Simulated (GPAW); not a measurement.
The system is C.

```
CELL_PARAMETERS angstrom
2.52210 0.00000 0.00000
-1.26105 2.18420 0.00000
0.00000 0.00000 8.23710
ATOMIC_POSITIONS crystal
C 0.66667 0.33333 0.84375
C 0.33333 0.66667 0.34375
C 0.66667 0.33333 0.65625
C 0.33333 0.66667 0.15625
C 0.00000 0.00000 0.90625
C 0.00000 0.00000 0.40625
C 0.00000 0.00000 0.59375
C 0.00000 0.00000 0.09375
```

This is a hexagonal form of diamond, not graphite.

```yaml
Program: GPAW 26.7.0
Task: relaxation of cell and atoms
Functional: BLYP
Dispersion: D3
Potentials_or_basis: PAW data sets generated in the run's folder for this functional
Cutoff: 800 eV
Basis: pw
k_mesh: 7 × 7 × 2
Occupations: fermi-dirac, width 0.05 eV
Spin: no spin polarisation
```

At the start: pressure 6.0 GPa; volume 5.67 Å³/atom.

How do energy, volume and symmetry change on relaxing?

Over 7 steps the energy falls by 4.2 meV/atom and the volume is 5.76 Å³/atom (+1.5 %); space group P6_3/mmc (No. 194, to 0.05 Å).

Step by step:
```csv
step,energy change (eV),largest force (eV/Å),pressure (GPa),volume (Å³)
1,0.0000,0.3140,6.05,45.38
2,-0.0107,0.0902,5.51,45.43
3,-0.0168,0.0750,4.61,45.52
4,-0.0224,0.1446,3.37,45.66
5,-0.0304,0.1518,1.08,45.90
6,-0.0330,0.0738,-0.05,46.03
7,-0.0335,0.0134,-0.20,46.04
```

Final structure:
```
C
1.0
     2.52642    0.00000    0.00000
    -1.26321    2.18794    0.00000
     0.00000    0.00000    8.32937
C
8
Direct
  0.66667 0.33333 0.84454
  0.33333 0.66667 0.34454
  0.66667 0.33333 0.65546
  0.33333 0.66667 0.15546
  0.00000 0.00000 0.90700
  0.00000 0.00000 0.40700
  0.00000 0.00000 0.59300
  0.00000 0.00000 0.09300
```

Caveat: the k mesh is coarse; the real-space grid changes only in steps as the cell moves.

Time and hardware: the BLYP+D3 cell relaxation behind this (8 atoms in its input) needed 1.8 min on one thread of Arm Neoverse V2. The host was shared with other jobs, which can slow a run.
